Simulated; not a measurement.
# Hf2N2O: shifting one sublattice

Aim: for Hf2N2O, measure how stiffly every Hf atom is held.

Computed with an electronic-structure code (DFT PBEsol, scalar-relativistic, plane waves, PAW, unless a step's input says otherwise).

## (1) The system as given

Symmetry: P2_1/m, No. 11, monoclinic system. Conventional cell: a = 4.258 Å, b = 3.402 Å, c = 8.577 Å, α = 90.00°, β = 100.67°, γ = 90.00°. Around Hf (site symmetry m) lie 6 N at 2.09 to 2.42 Å. Around Hf (site symmetry m) lie 3 O at 2.00 to 2.18 Å and 2 N at 2.16 to 2.30 Å. Around N (site symmetry m) lie 4 Hf at 2.09 to 2.30 Å. N (site symmetry m) has 4 Hf at 2.12 to 2.42 Å as nearest neighbours. Around O (site symmetry m) lie 3 Hf at 2.00 to 2.18 Å.

Coordinates:

```
Hf N O
1.0
     4.25843    0.00000   -0.01617
     0.00000    3.40227    0.00000
    -1.55598    0.00000    8.43514
Hf N O
4 4 2
Direct
  0.20986 0.75000 0.89403
  0.37901 0.75000 0.32802
  0.62099 0.25000 0.67198
  0.79014 0.25000 0.10597
  0.16659 0.25000 0.75035
  0.28565 0.25000 0.09760
  0.71435 0.75000 0.90240
  0.83341 0.75000 0.24965
  0.68831 0.75000 0.56100
  0.31169 0.25000 0.43900
```

It goes back to an entry of the Materials Project, which need not be the stable form.

It is the result of an earlier relaxation at this level (volume 12.21 Å³/atom; gap on the mesh: 1.07 eV).

## (2) The reference cell

The reference gives a free energy of -65044.6006 eV, pressure 0.02 GPa, largest force 0.004 eV/Å and gap on the mesh 1.07 eV. It was computed beforehand with the settings of the runs below.

## (3) Next: shifting one sublattice

Every Hf atom is moved by x along the Cartesian unit vector (0.002, -0.704, 0.710); the cell and all other atoms stay fixed. Forces below are components along that vector, summed over the moved atoms.

## (4) At x = -0.100 Å

File input.yaml:

```yaml
crystal:
  lattice:
    - [4.2584320494, 0.0, -0.0161710144]
    - [0.0, 3.4022696592, 0.0]
    - [-1.5559792693, 0.0, 8.4351353937]
  atoms:
    - { symbol: Hf, position: [0.206721299, 0.7706934281, 0.8856095466] }
    - { symbol: Hf, position: [0.3758720832, 0.7706934281, 0.3195959076] }
    - { symbol: Hf, position: [0.6178545774, 0.2706934281, 0.6635541664] }
    - { symbol: Hf, position: [0.7870053616, 0.2706934281, 0.0975405274] }
    - { symbol: "N", position: [0.1665934428, 0.25, 0.7503500811] }
    - { symbol: "N", position: [0.2856469982, 0.25, 0.0976006614] }
    - { symbol: "N", position: [0.7143530018, 0.75, 0.9023993386] }
    - { symbol: "N", position: [0.8334065572, 0.75, 0.2496499189] }
    - { symbol: O, position: [0.6883138633, 0.75, 0.5609975552] }
    - { symbol: O, position: [0.3116861367, 0.25, 0.4390024448] }
basis:
  ecutwfc: 420
kpoints:
  mp_grid: { grid: [8, 8, 4] }
hamiltonian:
  xc: pbesol
scf:
  occupations: { method: gaussian, width: 0.05 }
output:
  forces: true
  stress: true
  eigenvalues: true
```

Run with:

```
$ dft run input.yaml --threads 2 --pin off --max-ram 5120MiB --backend cpu --events-out ev --progress --plain --runs-dir out
```

The program printed (excerpt; [...] marks lines left out):

```text
Warning: RAYON_NUM_THREADS=2 ignored (pool sized by the plan → 2); use --threads N
[...]
Pseudopotentials: kind: paw
Pseudopotential: Hf, paw, valence charge 26, recommended cutoff 420 eV (normal), Hf.paw
Pseudopotential: N, paw, valence charge 5, recommended cutoff 420 eV (normal), N.paw
Pseudopotential: O, paw, valence charge 6, recommended cutoff 420 eV (normal), O.paw
Functional definition: PBEsol
[...]
Crystal: 10 atoms, lattice volume = 122.125 Å³
Basis set: ecut = 420 eV, 2383 PW (Γ), exchange–correlation on 60×48×120 points (8 copies of the dense FFT grid, shifted against one another)
Bands: 82, of which v1, the nominal top of the filled ones, is band 68 counted from 1 (67 counted from 0)
Symmetry: 1 space group operations
Space group: P1 (ITA 1), of the structure as read, at distance tolerance 5.0e-5 Å
k-points: 132 of 256 (time reversal used)
[...]
SCF iter   1: F=—  HF=-65044.484645 eV  |F-HF|=—  |Δ(HF+E_count)|=         —  Δρ=1.53e-2  dr2=3.71e-1  ethr=1.77e-3  ⟨swp⟩=5.2  Hψ=34352  notcnv=0  defer=285
[...]
SCF iter  10: F=-65044.400141 eV  HF=-65044.400141 eV  |F-HF|=8.95e-10  |Δ(HF+E_count)|=   3.96e-8  Δρ=4.55e-6  dr2=3.01e-8  ethr=7.35e-11  ⟨swp⟩=10.8  Hψ=49603  notcnv=0
[...]
SCF converged after 10 iterations
Free energy (F): -65044.400141 eV
[...]
E sigma→0 (E₀):  -65044.400141 eV
Fermi energy:    16.945367 eV
[...]
--- Forces (eV/Å), atoms counted from 1 ---
  atom   1  Hf    -0.03592576    -0.62165342     0.91928866
  atom   2  Hf    -0.19667519    -0.89210232     0.36002721
  atom   3  Hf    -0.27946305    -1.38897895     0.81149884
  atom   4  Hf    -0.03688411    -0.19010846     0.62413406
  atom   5  N      0.07975508     0.88257194    -0.86743091
  atom   6  N     -0.00635418    -0.25045469    -0.05296687
  atom   7  N     -0.03014141    -0.16409337    -0.13987075
  atom   8  N      0.07815207     0.40922602    -0.55889416
[...]
--- Stress (GPa, compression-positive) ---
       -0.088157       0.260303      -0.064953
        0.260303       2.302232      -1.059357
       -0.064953      -1.059357       1.074358
  P = ⅓ Tr σ = 1.0961 GPa (10.961 kbar)
--- Band table (eV; the first three rows and the last of 132) ---
[...]
```

It took 61 s on 2 threads of Intel Xeon Platinum 8488C (Sapphire Rapids), shared host; peak memory 1.1 GiB.

## (5) Point x = 0.075 Å

Changes to input.yaml since step 4:

```diff
@@ -6,6 +6,6 @@
   atoms:
-    - { symbol: Hf, position: [0.206721299, 0.7706934281, 0.8856095466] }
-    - { symbol: Hf, position: [0.3758720832, 0.7706934281, 0.3195959076] }
-    - { symbol: Hf, position: [0.6178545774, 0.2706934281, 0.6635541664] }
-    - { symbol: Hf, position: [0.7870053616, 0.2706934281, 0.0975405274] }
+    - { symbol: Hf, position: [0.2122104709, 0.7344799289, 0.9003532319] }
+    - { symbol: Hf, position: [0.3813612551, 0.7344799289, 0.3343395929] }
+    - { symbol: Hf, position: [0.6233437493, 0.2344799289, 0.6782978517] }
+    - { symbol: Hf, position: [0.7924945335, 0.2344799289, 0.1122842127] }
     - { symbol: "N", position: [0.1665934428, 0.25, 0.7503500811] }
```

Run with:

```
$ dft run input.yaml --threads 2 --pin off --max-ram 5120MiB --backend cpu --events-out ev --progress --plain --runs-dir out
```

The program printed (excerpt; [...] marks lines left out):

```text
Warning: RAYON_NUM_THREADS=2 ignored (pool sized by the plan → 2); use --threads N
[...]
Pseudopotentials: kind: paw
Pseudopotential: Hf, paw, valence charge 26, recommended cutoff 420 eV (normal), Hf.paw
Pseudopotential: N, paw, valence charge 5, recommended cutoff 420 eV (normal), N.paw
Pseudopotential: O, paw, valence charge 6, recommended cutoff 420 eV (normal), O.paw
Functional definition: PBEsol
[...]
Crystal: 10 atoms, lattice volume = 122.125 Å³
Basis set: ecut = 420 eV, 2383 PW (Γ), exchange–correlation on 60×48×120 points (8 copies of the dense FFT grid, shifted against one another)
Bands: 82, of which v1, the nominal top of the filled ones, is band 68 counted from 1 (67 counted from 0)
Symmetry: 1 space group operations
Space group: P1 (ITA 1), of the structure as read, at distance tolerance 5.0e-5 Å
k-points: 132 of 256 (time reversal used)
[...]
SCF iter  10: F=-65044.489012 eV  HF=-65044.489012 eV  |F-HF|=3.06e-9  |Δ(HF+E_count)|=   3.93e-8  Δρ=4.68e-6  dr2=3.17e-8  ethr=7.35e-11  ⟨swp⟩=10.9  Hψ=49538  notcnv=0
[...]
SCF converged after 10 iterations
Free energy (F): -65044.489012 eV
[...]
E sigma→0 (E₀):  -65044.489012 eV
Fermi energy:    16.946661 eV
[...]
--- Forces (eV/Å), atoms counted from 1 ---
  atom   1  Hf     0.02737775     0.16324730    -0.48319863
  atom   2  Hf     0.19751906     0.98438913    -0.56251200
  atom   3  Hf     0.15299317     0.70686370    -0.30672361
  atom   4  Hf     0.02658075     0.40685458    -0.65393777
  atom   5  N     -0.05933122    -0.34061135     0.44153119
  atom   6  N      0.02010086     0.13997206     0.09419773
  atom   7  N      0.00615152     0.18906111     0.04246892
  atom   8  N     -0.05951028    -0.60634455     0.61606738
[...]
--- Stress (GPa, compression-positive) ---
       -0.034798       0.144144      -0.036814
        0.144144       1.298269      -0.592267
       -0.036814      -0.592267       0.604752
  P = ⅓ Tr σ = 0.6227 GPa (6.227 kbar)
--- Band table (eV; the first three rows and the last of 132) ---
[...]
```

Wall time 71 s (2 threads of Intel Xeon Platinum 8488C (Sapphire Rapids), shared host); peak memory 1.1 GiB.

## (6) At x = -0.050 Å

Changes to input.yaml since step 5:

```diff
@@ -6,6 +6,6 @@
   atoms:
-    - { symbol: Hf, position: [0.2122104709, 0.7344799289, 0.9003532319] }
-    - { symbol: Hf, position: [0.3813612551, 0.7344799289, 0.3343395929] }
-    - { symbol: Hf, position: [0.6233437493, 0.2344799289, 0.6782978517] }
-    - { symbol: Hf, position: [0.7924945335, 0.2344799289, 0.1122842127] }
+    - { symbol: Hf, position: [0.2082896339, 0.760346714, 0.8898220281] }
+    - { symbol: Hf, position: [0.3774404181, 0.760346714, 0.3238083891] }
+    - { symbol: Hf, position: [0.6194229123, 0.260346714, 0.6677666479] }
+    - { symbol: Hf, position: [0.7885736965, 0.260346714, 0.1017530089] }
     - { symbol: "N", position: [0.1665934428, 0.25, 0.7503500811] }
```

Run with:

```
$ dft run input.yaml --threads 2 --pin off --max-ram 5120MiB --backend cpu --events-out ev --progress --plain --runs-dir out
```

The program printed (excerpt; [...] marks lines left out):

```text
Warning: RAYON_NUM_THREADS=2 ignored (pool sized by the plan → 2); use --threads N
[...]
Pseudopotentials: kind: paw
Pseudopotential: Hf, paw, valence charge 26, recommended cutoff 420 eV (normal), Hf.paw
Pseudopotential: N, paw, valence charge 5, recommended cutoff 420 eV (normal), N.paw
Pseudopotential: O, paw, valence charge 6, recommended cutoff 420 eV (normal), O.paw
Functional definition: PBEsol
[...]
Crystal: 10 atoms, lattice volume = 122.125 Å³
Basis set: ecut = 420 eV, 2383 PW (Γ), exchange–correlation on 60×48×120 points (8 copies of the dense FFT grid, shifted against one another)
Bands: 82, of which v1, the nominal top of the filled ones, is band 68 counted from 1 (67 counted from 0)
Symmetry: 1 space group operations
Space group: P1 (ITA 1), of the structure as read, at distance tolerance 5.0e-5 Å
k-points: 132 of 256 (time reversal used)
[...]
SCF converged after 10 iterations
Free energy (F): -65044.551381 eV
[...]
E sigma→0 (E₀):  -65044.551381 eV
Fermi energy:    16.948536 eV
[...]
--- Forces (eV/Å), atoms counted from 1 ---
  atom   1  Hf    -0.01766947    -0.23493645     0.41477909
  atom   2  Hf    -0.10622148    -0.49783870     0.22951180
  atom   3  Hf    -0.12435814    -0.62055196     0.34554183
  atom   4  Hf    -0.01797689    -0.12634168     0.33363196
  atom   5  N      0.03938840     0.36942084    -0.38950657
  atom   6  N     -0.00516754    -0.12515740    -0.03090607
  atom   7  N     -0.01179506    -0.10315355    -0.05645338
  atom   8  N      0.04002140     0.25145903    -0.30979302
[...]
--- Stress (GPa, compression-positive) ---
        0.008215       0.063328      -0.017098
        0.063328       0.584439      -0.262084
       -0.017098      -0.262084       0.270771
  P = ⅓ Tr σ = 0.2878 GPa (2.878 kbar)
--- Band table (eV; the first three rows and the last of 132) ---
[...]
```

Run time: 67 s. Hardware: 2 threads of Intel Xeon Platinum 8488C (Sapphire Rapids), shared host; peak memory 1.1 GiB.

## (7) The scan collected

The scan, with free energies counted from the undisturbed cell:

```csv
x (Å),ΔE (meV/cell),force on the moved atoms (eV/Å),pressure (GPa),gap on the mesh (eV)
-0.100,200.5,4.104,1.1,1.21
-0.050,49.2,1.981,0.3,1.11
0.000,0.0,0.000,0.0,1.07
0.075,111.6,-3.016,0.6,1.16
```

## (8) What came out

| quantity | value |
| --- | --- |
| force constant along x, from the points at -0.050, 0 and 0.075 Å | 39.86 eV/Å² for the 4 moved atoms together |

The restoring force grows by 39.86 eV/Å per Å near the site for the 4 atoms together, 9.96 on average. The undisturbed cell stays the lowest of the sampled points. The gap on the mesh stays between 1.07 and 1.21 eV. These runs have no spin-orbit coupling; with Hf it would split and shift bands.
